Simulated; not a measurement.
A run of the program:

input.yaml

```yaml
crystal:
  lattice:
    - [0.0, 3.218, 3.218]
    - [3.218, 0.0, 3.218]
    - [3.218, 3.218, 0.0]
  atoms:
    - { symbol: La, position: [0.0, 0.0, 0.0] }
    - { symbol: Te, position: [0.5, 0.5, 0.5] }
kpoints:
  mp_grid: { grid: [7, 7, 7] }
scf:
  occupations: { method: fermi_dirac, width: 0.05 }
hamiltonian:
  xc: blyp
  dispersion: d3bj
  pseudopotentials: { kind: all_electron, lapw: { basis_error: 0.001 } }
output:
  forces: true
  stress: true
relax:
  f_tol: 0.02
  max_steps: 60
  cell: {}
```

Potentials or basis: all-electron LAPW, scalar-relativistic.

The run is started by

```sh
$ dft run input.yaml --threads 2 --pin off --max-ram 6144MiB --backend cpu --events-out ev --progress --plain --runs-dir out
```

Hardware: 2 threads of Arm Neoverse V1, with other jobs on the host.

Problem. How long does it take, and how much memory?

Solution. Wall time 12 s on 2 threads of Arm Neoverse V1, with other jobs on the host, peak memory 0.3 GiB. Counts: scf iterations 19, plane waves 339, k points 20, bands 32, ion steps 4.
